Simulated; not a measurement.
How far is PAW off for ZnPt?

```
Zn Pt
1.0
     2.86400    0.00000    0.00000
     0.00000    2.86400    0.00000
     0.00000    0.00000    3.51000
Zn Pt
1 1
Cartesian
  1.4320 1.4320 1.7550
  0.0000 0.0000 0.0000
```

Atom numbers follow the list: Zn1, Pt2.

The cell is COD entry 1522602, as deposited and not checked against the literature; nothing was relaxed.

No spin–orbit coupling, which matters for the heavy atoms here.

Methods: DFT, PBE, PAW with the program's default frozen-core files, scalar-relativistic; DFT, PBE, all-electron PAW with datasets made for the crystal, scalar-relativistic; DFT, PBE, all-electron LAPW, scalar-relativistic.

For PAW: a Γ-centred 11×11×9 k mesh, Fermi–Dirac smearing of 0.05 eV, cutoff 420 eV, no spin polarisation. The crystal-made all-electron datasets (AE datasets) take a cutoff of 280 eV at this cell. LAPW targets a basis error of 0.25 meV/atom. The runs share mesh, smearing and spin set-up. Plane-wave (PAW) pressures include the program's estimate of the Pulay term.

Stress and pressure are positive in compression.

Spin–orbit coupling is left out, which moves gradients at and beside heavy atoms by some per cent and at worst by a factor of two.

In a metal, gradients converge slowly with the k mesh: the values move by tens of per cent from one mesh to another, at times in sign, so only the comparison on one mesh counts.

Levels count from the Fermi level.

| quantity | PAW | AE datasets | LAPW |
| --- | --- | --- | --- |
| pressure (GPa) | 2.49 | 2.51 | 2.50 |
| stress xx (GPa) | 2.63 | 2.64 | 2.63 |
| stress zz (GPa) | 2.21 | 2.25 | 2.24 |
| highest filled level at M (eV) | -0.319 | -0.318 | -0.318 |
| lowest empty level at M (eV) | 0.234 | 0.235 | 0.235 |
| highest filled level at X (eV) | -1.555 | -1.553 | -1.553 |
| lowest empty level at X (eV) | 1.220 | 1.221 | 1.221 |
| field gradient Vzz at Zn1 (10²¹ V/m²) | -2.19 | -2.21 | – |
| field gradient Vzz at Pt2 (10²¹ V/m²) | ? | ? | – |

**Question.** What belongs in the row "field gradient Vzz at Pt2 (10²¹ V/m²)", column "AE datasets"?

**Answer.** 17.15.

**Question.** What belongs in the row "field gradient Vzz at Pt2 (10²¹ V/m²)", column "PAW"?

**Answer.** 16.73.

Cost: 3 timed runs behind this (inputs of 2 atoms) took 19 to 74 s of wall time each, on one thread (processor not recorded). Launch command: `dft run input.yaml --threads 1 --pin off --max-ram 2048MiB --backend cpu --events-out ev --progress --plain --runs-dir out`. The program was a development build.
